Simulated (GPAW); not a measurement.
Runs of GPAW 26.7.0 on CaO. Symmetry: Fm-3m, No. 225, cubic system. The conventional cell has a = 4.807 Å, b = 4.807 Å, c = 4.807 Å, α = 90.00°, β = 90.00°, γ = 90.00°. Ca (site symmetry m-3m) has 6 O at 2.40 Å as nearest neighbours. O (site symmetry m-3m) has 6 Ca at 2.40 Å as nearest neighbours. The cell is a database's computed one.

```csv
task,level,potentials or basis,cell,eigensolver,optimizer,fmax,max steps,convergence,gap on the mesh (eV),pressure (GPa),relaxed volume (Å³/atom)
relaxation of cell and atoms,BLYP,"PAW data sets generated in the run's folder for this functional, pw",relaxed,davidson,FIRE,0.01 eV/Å,100,density=1e-05 forces=0.0001,3.78,0.0,14.50
band structure,r2SCAN,"GPAW PAW data sets (gpaw-data 1.2.1), pw",as given,-,-,-,-,-,(b),0.0,-
relaxation of cell and atoms,RPBE,"the program's PAW data sets (release 1.2.1) made for this functional, pw",relaxed,-,LBFGS,0.05 eV/Å,40,density=1e-05 forces=0.0001,3.80,0.3,14.64
relaxation of cell and atoms,PBEsol,"PAW data sets generated in the run's folder for this functional, pw",relaxed,-,BFGS,0.01 eV/Å,60,density=1e-05 forces=0.0001,3.58,0.0,(a)
band structure,RPBE,"the program's PAW data sets (release 1.2.1) made for this functional, pw",as given,-,-,-,-,-,3.80,5.9,-
```

Alike in all rows: no spin polarisation; k mesh 10 × 10 × 10; cutoff (eV) 800; smearing fermi-dirac 0.05 eV.

Q: Fill in the values left out.

A: (a) 13.62; (b) 4.24.

Caveats: the real-space grid changes only in steps as the cell moves (some runs); the PAW data sets were made with another functional, which shifts forces and pressure a little (some runs).

A k mesh can miss the band edges.

Runs at the PBE level aren't shown here.

Wall time of the runs with 2 atoms in the input: RPBE band structure, 55 s; PBEsol cell relaxation, 64 s; RPBE cell relaxation, 70 s; r2SCAN band structure, 2.8 min; BLYP cell relaxation, 3.8 min. They ran on one thread of Arm Neoverse V1. This isn't a like-for-like benchmark. The hosts were shared with other jobs, which can slow a run.
